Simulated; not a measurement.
NaCaAlSi₂O₇, one structure, two calculations

Cell: a Materials Project structure (computed, not necessarily an observed phase), taken as it stands.

Space group P2_1 (No. 4); a = 5.1126, b = 7.7101, c = 7.7234 Å, β = 91.29°.

| site | Wyckoff | site symmetry | x | y | z |
| --- | --- | --- | --- | --- | --- |
| Na | 2a | 1 | 0.5119 | 0.8367 | 0.4204 |
| Ca | 2a | 1 | 0.5191 | 0.1592 | 0.0992 |
| Al | 2a | 1 | 0.0018 | 0.4992 | 0.2497 |
| Si7 | 2a | 1 | 0.9525 | 0.6425 | 0.6110 |
| Si9 | 2a | 1 | 0.9531 | 0.3578 | 0.8959 |
| O11 | 2a | 1 | 0.8264 | 0.5898 | 0.4214 |
| O13 | 2a | 1 | 0.8011 | 0.4169 | 0.0754 |
| O15 | 2a | 1 | 0.1828 | 0.6697 | 0.1536 |
| O17 | 2a | 1 | 0.1947 | 0.3233 | 0.3267 |
| O19 | 2a | 1 | 0.1718 | 0.9968 | 0.2499 |
| O21 | 2a | 1 | 0.2655 | 0.6482 | 0.6266 |
| O23 | 2a | 1 | 0.2672 | 0.3599 | 0.9130 |

One atom of each set is listed.

First run. Computed with an electronic-structure code: DFT, PBE, plane waves and PAW, scalar-relativistic, 420 eV cutoff, Γ-centred 5×3×3 k-points, Fermi–Dirac smearing 0.02 eV.

```csv
site,V_zz (10²¹ V/m²),η
Na,-0.58,0.45
Ca,-2.42,0.26
Al,1.99,0.06
Si7,3.25,0.98
Si9,-3.09,0.52
O11,5.98,0.38
O13,5.16,0.46
O15,5.47,0.57
O17,5.58,0.48
O19,7.35,0.38
O21,4.36,0.10
O23,4.57,0.33
```

Second run. The same atoms and settings, except that the functional is r2SCAN and the cutoff is 500 eV.

Q: Given the first result, estimate the second.

A: 

```csv
site,V_zz,η,change of V_zz
Na,-0.61,0.44,-0.03
Ca,-2.51,0.25,-0.09
Al,1.90,0.06,-0.09
Si7,3.30,0.99,+0.05
Si9,-3.17,0.51,-0.08
O11,5.86,0.36,-0.12
O13,5.16,0.45,0.00
O15,5.42,0.54,-0.05
O17,5.53,0.47,-0.05
O19,7.26,0.38,-0.09
O21,4.28,0.09,-0.08
O23,4.52,0.32,-0.05
```

The largest change of V_zz is on O11, from 5.98 to 5.86. In per cent, |V_zz| changes by +5 on Na, +4 on Ca, -4 on Al, +2 to +3 on Si, -2 to 0 on O (all sites that start above 0.5).

For the first run: The largest force is 0.3 eV/Å, so the atoms aren't at the calculated equilibrium and relaxing them would move these values.
For the second run: At this cell the principal stresses reach 5 GPa in size with r2SCAN, which can matter for small gradients. The largest force is 0.7 eV/Å, so the atoms aren't at the calculated equilibrium and relaxing them would move these values. With these PAW files V_zz is typically within 2 to 3 % of all-electron values, but misses above 10 % occur on Al.

Timing: of two timed runs behind this (inputs of 24 atoms), the shorter took 97 s of wall time and the longer 3.2 min, on one thread of Arm Neoverse V1. Launch command: `dft run input.yaml --threads 1 --pin off --max-ram 2560MiB --backend cpu --events-out ev --progress --plain --runs-dir out`. The hosts were shared, so the times are rough. The program was a development build.
